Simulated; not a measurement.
# Calculated 33S NMR of the central transition for LiH₄SNO₄

Cell: a computed structure from the Materials Project (it need not be an observed phase).

```cif
data_LiH4SNO4
_symmetry_space_group_name_H-M 'Pna2_1'
_symmetry_Int_Tables_number 33
_cell_length_a 8.8874
_cell_length_b 9.3087
_cell_length_c 5.3072
_cell_angle_alpha 90.000
_cell_angle_beta 90.000
_cell_angle_gamma 90.000
loop_
_atom_site_label
_atom_site_type_symbol
_atom_site_symmetry_multiplicity
_atom_site_Wyckoff_symbol
_atom_site_fract_x
_atom_site_fract_y
_atom_site_fract_z
Li Li 4 a 0.8210 0.4133 0.2622
H5 H 4 a 0.5962 0.3481 0.7128
H6 H 4 a 0.9794 0.2302 0.9308
H10 H 4 a 0.0936 0.8391 0.1629
H13 H 4 a 0.4876 0.8112 0.1528
S S 4 a 0.7058 0.0843 0.2612
N N 4 a 0.5007 0.7137 0.2418
O29 O 4 a 0.2241 0.7831 0.6609
O30 O 4 a 0.0396 0.4021 0.2574
O31 O 4 a 0.7571 0.0596 0.5273
O32 O 4 a 0.7473 0.4581 0.6040
```

One atom of each set is listed.

Method: Kohn–Sham DFT, r2SCAN, plane waves and PAW, scalar-relativistic, 500 eV cutoff, Γ-centred 3×3×5 k-points, Fermi–Dirac smearing 0.02 eV.

33S has I = 3/2 and Q = -69.40 mb (Pyykkö 2018); at 35.2 T its Larmor frequency is ν₀ = 115.2 MHz. Only the quadrupole interaction is simulated: positions count from each site's isotropic chemical shift, and J coupling is left out, as are shift anisotropy and dipolar coupling, which fast spinning averages.

(1) Give C_Q, η, the quadrupolar product P_Q = |C_Q|(1 + η²/3)^½, the second-order isotropic shift and the breadth of the pattern (fast magic-angle spinning) for each S site.

Answers

(1) 

```csv
site,first shell,C_Q (MHz),η,P_Q (MHz),δ_QIS (ppm),breadth (kHz)
S,4 O at 1.48–1.50 Å,1.13,0.65,1.21,-2.74,0.727
```

δ_QIS = −(ν_Q²/30ν₀²)[I(I+1) − 3/4](1 + η²/3) × 10⁶ ppm with ν_Q = 3|C_Q|/[2I(2I−1)]; it falls as 1/B₀² in ppm, and the breadth as 1/B₀ in kHz.

The largest force is 0.5 eV/Å, so the atoms aren't at the calculated equilibrium and relaxing them would move these values.

The run took 3.7 min of wall time (3.7 min of CPU time) and 1.7 GiB at its peak, on 1 thread of Arm Neoverse V2 (aarch64; 8 cores open to the job, memory cap 2.5 GiB, no GPU), a shared host with a load of 0.5 a core.
